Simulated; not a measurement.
**ZrO2: the effect of functional**

ZrO2:

```
Zr O
1.0
     5.26000    0.00000    0.00000
     0.00000    5.06800    0.00000
     0.00000    0.00000    5.07700
Zr O
4 8
Direct
  0.53000 0.73300 0.25000
  0.47000 0.26700 0.75000
  0.03000 0.26700 0.25000
  0.97000 0.73300 0.75000
  0.72900 0.46300 0.50000
  0.27100 0.53700 0.00000
  0.22900 0.53700 0.50000
  0.77100 0.46300 0.00000
  0.86100 0.93200 0.39400
  0.13900 0.06800 0.89400
  0.36100 0.06800 0.39400
  0.63900 0.93200 0.89400
```

Measurements of this composition are mostly on another form, of space group No. 14.

Alike in all runs:

| Quantity | Value |
| --- | --- |
| Program | unnamed code |
| Task | band structure |
| Potentials or basis | built-in PAW |
| k mesh | 4 × 4 × 4 |
| Occupations | fermi-dirac, width 0.05 eV |
| Spin | no spin polarisation |

| functional | cutoff | gap on the mesh (eV) | pressure (GPa) | largest force (eV/Å) |
| --- | --- | --- | --- | --- |
| revPBE | 420 eV (not typed: the program's choice for these potentials) | ? | ? | ? |
| BLYP | 420 eV (not typed: the program's choice for these potentials) | 3.92 | 12.9 | 0.26 |
| r2SCAN | 500 eV (not typed: the program's choice for these potentials) | 4.40 | 2.5 | 0.23 |

Question: What does the run with functional revPBE give?

Answer: gap on the mesh 3.91 eV; pressure 9.5 GPa; largest force 0.25 eV/Å.

Caveats: the PAW data sets come from PBE, with cores solved anew for the run's functional, which leaves a small shift of forces and pressure.

Wall times with 12 atoms in the input: BLYP band structure, 28 s; revPBE band structure, 43 s; r2SCAN band structure, 47 s. They ran on 4 threads of Arm Neoverse V2. Launch command: `dft run input.yaml --threads 4 --pin off --max-ram 11264MiB --backend cpu --events-out ev --progress --plain --runs-dir out`. The times give a sense of scale, and aren't a controlled comparison. The hosts were shared, and the program was a development build.
